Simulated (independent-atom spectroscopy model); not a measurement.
**Simulated characterisation of Zr₃Al**

Density 5.894 g/cm³ (from a cell in the Crystallography Open Database); formula mass 301 g/mol; mass fractions Zr 91.0 %, Al 9.0 %.

**Photoelectron survey.** Simulated without chemical shifts from Dirac-Slater cross sections, dipole angular factors and TPP-2M paths; analyser transmission is flat. The TPP-2M gap parameter is set to 0, which shortens the paths if the solid is an insulator. Listed are full shells bound by more than 14 eV, with kinetic energy above 150 eV and area above 1 % of the strongest (a doublet is listed only if both partners pass the cuts on binding and kinetic energy, and then whole if its stronger partner passes 1 %); Auger lines and the 2s levels of N, O and F are left out, and shallow levels are bands in real solids.

Conditions: photon energy 1486.7 eV, 60° between source and analyser.

| binding energy (eV) | assignment | relative intensity |
| --- | --- | --- |
| 27.1 | Zr 4p3/2 | 16.0 |
| 28.5 | Zr 4p1/2 | 8.3 |
| 50.6 | Zr 4s | 8.6 |
| 72.6 | Al 2p | 3.9 |
| 117.8 | Al 2s | 5.7 |
| 178.8 | Zr 3d5/2 | 85.4 |
| 181.1 | Zr 3d3/2 | 58.8 |
| 329.8 | Zr 3p3/2 | 100.0 |
| 343.5 | Zr 3p1/2 | 50.8 |
| 430.3 | Zr 3s | 39.5 |

**Electron-excited X-ray lines.** Line intensities are computed for a thin foil, without absorption or detector efficiency. Only a fixed set of main lines is modelled (Kα, Kβ; from Sc Lℓ, Lη, Lα, Lβ1-4,6,15, Lγ1-3; from Gd Mα and Mβ, which are rough), and Siegbahn partners within 80 eV are merged at their weighted mean. Lines under 0.5 % are left out.

Conditions: 100 keV beam, spectrum up to 20 keV.

| energy (keV) | assignment | relative intensity |
| --- | --- | --- |
| 1.487 | Al Kα1,2 | 26.2 |
| 1.792 | Zr Lℓ | 3.9 |
| 1.876 | Zr Lη | 1.4 |
| 2.042 | Zr Lα1,2 | 100.0 |
| 2.124 | Zr Lβ1 | 41.2 |
| 2.171 | Zr Lβ6 | 0.63 |
| 2.196 | Zr Lβ3,4 | 6.5 |
| 2.219 | Zr Lβ2,15 | 1.2 |
| 2.304 | Zr Lγ1 | 0.51 |
| 2.503 | Zr Lγ2,3 | 0.95 |
| 15.691 | Zr Kα2 | 14.0 |
| 15.775 | Zr Kα1 | 26.7 |
| 17.662 | Zr Kβ1,3 | 6.7 |
| 17.969 | Zr Kβ2 | 0.95 |

**Electron mean free paths.** Calculated: TPP-2M for λ, Dirac partial waves of free atoms for elastic scattering, and the effective attenuation length L = λ(1 − 0.738 ω), ω being the single-scattering albedo. The TPP-2M gap parameter is set to 0, which shortens the paths if the solid is an insulator. Both formulas are extrapolated above 2 keV.

TPP-2M valence count per formula unit: 15; free-electron plasmon energy 15.6 eV.

| energy (eV) | inelastic λ (nm) | elastic (nm) | transport (nm) | albedo | attenuation length (nm) |
| --- | --- | --- | --- | --- | --- |
| 100 | 0.539 | 0.215 | 0.872 | 0.382 | 0.387 |
| 200 | 0.741 | 0.334 | 1.26 | 0.370 | 0.539 |
| 700 | 1.69 | 0.686 | 3.78 | 0.310 | 1.31 |
| 2000 | 3.80 | 1.27 | 14.1 | 0.213 | 3.20 |
| 2260 | 4.19 | 1.38 | 16.7 | 0.201 | 3.57 |
| 2670 | 4.79 | 1.53 | 21.1 | 0.185 | 4.14 |
| 3000 | 5.27 | 1.65 | 24.8 | 0.175 | 4.59 |
| 5000 | 8.02 | 2.31 | 52.6 | 0.132 | 7.24 |

**Core-loss edges.** Calculated core-loss signals from Born partial cross sections, each subshell integrated from its own tabulated edge; fine structure, white lines and giant resonances are missing. Listed are K, p, d and f edges from 35 to 3200 eV; where a pair is split by more than 0.35 of the window only the lower edge is given, and overlap of windows is ignored.

Conditions: 80 keV beam, collection semi-angle 50 mrad, window 100 eV.

```tsv
edge (eV)	assignment	relative intensity	cross section (b)
72	Al L2,3	100.0	237000
179	Zr M4,5	95.8	75700
330	Zr M2,3	11.6	9190
1559	Al K	0.12	274
2223	Zr L3	0.29	231
```
